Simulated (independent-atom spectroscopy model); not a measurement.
## Data sheet for MnPtF₆ from an independent-atom model

Density 5.68 g/cm³ (from a cell in the Crystallography Open Database); formula mass 364 g/mol; mass fractions Mn 15.1 %, Pt 53.6 %, F 31.3 %.

**X-ray fluorescence.** Calculated with the Sherman equation for a thick sample under monochromatic light: primary fluorescence only, ideal detector. Only a fixed set of main lines is modelled (Kα, Kβ; from Sc Lℓ, Lη, Lα, Lβ1-4,6,15, Lγ1-3; from Gd Mα and Mβ, which are rough), and Siegbahn partners within 80 eV are merged at their weighted mean. Lines under 1 keV or 0.3 % are left out.

Conditions: 12 keV photons, incidence 45°, take-off 45° from the surface.

| energy (keV) | assignment | relative intensity | depth (μm) |
| --- | --- | --- | --- |
| 2.050 | Pt Mα1,2 | 2.5 | 1.1 |
| 2.127 | Pt Mβ | 0.86 | 1.1 |
| 5.895 | Mn Kα1,2 | 16.4 | 3.4 |
| 6.490 | Mn Kβ1,3 | 2.6 | 4.0 |
| 8.266 | Pt Lℓ | 4.6 | 5.0 |
| 9.362 | Pt Lα2 | 11.2 | 5.9 |
| 9.443 | Pt Lα1 | 100.0 | 5.9 |
| 10.840 | Pt Lβ6 | 1.6 | 6.9 |
| 11.248 | Pt Lβ2,15 | 24.8 | 7.2 |

The depth is the 1/e sampling depth of each line in this geometry.

**Photon attenuation.** Computed as the mass-weighted sum of elemental attenuation coefficients from the Elam tables.

| hν (keV) | μ/ρ (cm²/g) | half-value layer (mm) | photo (%) | coherent (%) | incoherent (%) |
| --- | --- | --- | --- | --- | --- |
| 5 | 381.7 | 0.00320 | 98.7 | 1.3 | 0.0 |
| 8.048 | 150.5 | 0.00811 | 97.7 | 2.3 | 0.0 |
| 15 | 92.92 | 0.0131 | 97.9 | 2.0 | 0.1 |
| 17.48 | 62.67 | 0.0195 | 97.4 | 2.4 | 0.2 |
| 25.7 | 23.00 | 0.0531 | 95.5 | 4.0 | 0.5 |
| 50.1 | 4.034 | 0.303 | 88.4 | 8.7 | 3.0 |
| 59.54 | 2.596 | 0.470 | 85.1 | 10.2 | 4.6 |
| 122.1 | 1.726 | 0.707 | 88.8 | 4.6 | 6.5 |
| 355 | 0.1846 | 6.61 | 48.1 | 6.2 | 45.8 |
| 511 | 0.1154 | 10.6 | 31.3 | 4.9 | 63.7 |

**Electron-excited X-ray lines.** Simulated for a thin foil from relativistic binary-encounter-Bethe cross sections with tabulated yields, Coster-Kronig feeding and branching; no absorption or detector response. Only a fixed set of main lines is modelled (Kα, Kβ; from Sc Lℓ, Lη, Lα, Lβ1-4,6,15, Lγ1-3; from Gd Mα and Mβ, which are rough), and Siegbahn partners within 80 eV are merged at their weighted mean. Lines under 0.5 % are left out.

Conditions: 80 keV beam, spectrum up to 10 keV.

```tsv
energy (keV)	assignment	relative intensity
0.556	Mn Lℓ	2.5
0.568	Mn Lη	0.72
0.637	Mn Lα1,2	18.6
0.648	Mn Lβ1	5.8
0.677	F Kα1,2	100.0
0.720	Mn Lβ3,4	1.1
2.050	Pt Mα1,2	42.2
2.127	Pt Mβ	19.6
5.895	Mn Kα1,2	25.0
6.490	Mn Kβ1,3	3.4
8.266	Pt Lℓ	1.1
9.362	Pt Lα2	2.2
9.443	Pt Lα1	19.6
```

**Photoelectron survey.** Simulated without chemical shifts from Dirac-Slater cross sections, dipole angular factors and TPP-2M paths; analyser transmission is flat. The TPP-2M gap parameter is set to 0, which shortens the paths if the solid is an insulator. Listed are full shells bound by more than 14 eV, with kinetic energy above 150 eV and area above 1 % of the strongest (a doublet is listed only if both partners pass the cuts on binding and kinetic energy, and then whole if its stronger partner passes 1 %); Auger lines and the 2s levels of N, O and F are left out, and shallow levels are bands in real solids.

Conditions: photon energy 1486.7 eV, 54.7° between source and analyser.

```
binding energy (eV)  assignment  relative intensity
               47.2       Mn 3p                 8.3
               51.7    Pt 5p3/2                 6.1
               65.3    Pt 5p1/2                 2.6
               71.2    Pt 4f7/2                49.6
               74.5    Pt 4f5/2                38.9
               82.3       Mn 3s                 3.9
              101.7       Pt 5s                 2.6
              314.6    Pt 4d5/2                56.8
              331.6    Pt 4d3/2                38.6
              519.4    Pt 4p3/2                25.2
              609.1    Pt 4p1/2                 8.7
              638.7    Mn 2p3/2                34.9
              649.9    Mn 2p1/2                17.9
              685.4        F 1s               100.0
              725.4       Pt 4s                 7.1
              769.1       Mn 2s                14.8
```
